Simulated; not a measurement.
## CaZn₃: what symmetry allows forces and stress to be

```
CELL_PARAMETERS angstrom
4.33484 0.00000 0.00000
0.00000 4.33484 0.00000
0.00000 0.00000 4.33484
ATOMIC_POSITIONS crystal
Ca 0.00000 0.00000 0.00000
Zn 0.50000 0.50000 0.00000
Zn 0.55191 0.00000 0.50000
Zn 0.00000 0.50000 0.50000
```

Level of theory: DFT PBE, scalar-relativistic, plane waves, PAW.

Plane waves to 420 eV, a k mesh through Γ of 8×8×8 on the computed 4-atom cell and Gaussian smearing (0.10 eV); no spin polarisation.

This distorted cell has space group Pmm2, with 4 operations.

Without a calculation: in which directions can each atom feel a force?

A force must be left unchanged by every operation that keeps its atom in place, so it lies in the space that those operations leave fixed. Atoms that the group maps onto each other feel forces of one size.
```
atom site symmetry operations at the site equivalent to atom allowed force (Cartesian)
 Ca1            mm2                       4                   1   along (1.00, 0.00, 0.00)
 Zn2            mm2                       4                   2   along (1.00, 0.00, 0.00)
 Zn3            mm2                       4                   3   along (1.00, 0.00, 0.00)
 Zn4            mm2                       4                   4   along (1.00, 0.00, 0.00)
```

That leaves 4 independent force components of 12, tied by 1 condition that the forces sum to zero, so 3 remain. A relaxation in this cell that keeps the symmetry moves the atoms in these directions alone.

And the stress tensor?

It must be invariant under the point group, which leaves 3 independent components: yz, xz, xy vanish.

Do the computed values obey this?

Yes. Forces (eV/Å):
```
Ca1  0.536  0.000  0.000
Zn2  0.015  0.000  0.000
Zn3 -0.546  0.000  0.000
Zn4 -0.006  0.000  0.000
```

Stress (GPa, compression positive, xx yy zz yz xz xy): 0.32 0.12 0.50 0.00 0.00 0.00. The program imposes the same operations on density, forces and stress, so this confirms the analysis and is no independent test of the calculation.

Run time: the PBE single point behind this (4 atoms in its input) took 31 s (wall time) on one thread (processor not recorded). The program was a development build.
